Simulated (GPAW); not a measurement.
Here is a GPAW 26.7.0 calculation.

The input run.py:

```python
from ase import Atoms
from ase.filters import FrechetCellFilter
from ase.io import write
from ase.optimize import BFGS
from gpaw import GPAW, PW, setup_paths

setup_paths.insert(0, '.')

atoms = Atoms(['Cd', 'S'],
              cell=[[0.0, 2.753244, 2.753244],
                    [2.753244, 0.0, 2.753244],
                    [2.753244, 2.753244, 0.0]],
              scaled_positions=[[0.0, 0.0, 0.0],
                                [0.5, 0.5, 0.5]],
              pbc=True)

calc = GPAW(mode=PW(600),
            xc='PBEsol',
            kpts={'size': (6, 6, 6), 'gamma': True},
            occupations={'name': 'fermi-dirac', 'width': 0.05},
            nbands=18,
            convergence={'density': 1e-05, 'forces': 0.0001},
            maxiter=150,
            txt='gpaw.txt')
atoms.calc = calc
opt = BFGS(FrechetCellFilter(atoms), trajectory='relax.traj', logfile='-')
done = opt.run(fmax=0.02, steps=60)
calc.write('gs.gpw')
write('result.traj', atoms)
print('Converged:', done)
print('Cell:', atoms.cell.cellpar().round(4))
print('Volume:', round(atoms.get_volume(), 4))
print(atoms.get_scaled_positions().round(5))
```

Potentials or basis: PAW data sets generated in the run's folder for this functional, pw.

Run with:

```console
$ gpaw-setup -f PBEsol Cd S
$ OMP_NUM_THREADS=1 python run.py
```

Problem. Estimate the relaxed volume.

Solution. 19.61 Å³/atom.

Problem. Estimate the relaxed cell.

Solution. a = 3.813 Å, b = 3.813 Å, c = 3.813 Å, α = 60.00°, β = 60.00°, γ = 60.00°.

Problem. Predict the space group after relaxing (to 0.05 Å).

Solution. Fm-3m (No. 225).

Step by step:
```csv
step,energy change (eV),largest force (eV/Å),pressure (GPa),volume (Å³)
1,0.0000,0.0000,-4.60,41.74
2,-0.0138,0.0000,-3.77,41.21
3,-0.0376,0.0000,0.40,39.02
4,-0.0379,0.0000,-0.03,39.21
```

Caveat: the real-space grid changes only in steps as the cell moves.

Run time: the PBEsol cell relaxation behind this (2 atoms in its input) took 43 s of wall time on one thread of Arm Neoverse V1. The host was shared, so the time is rough.
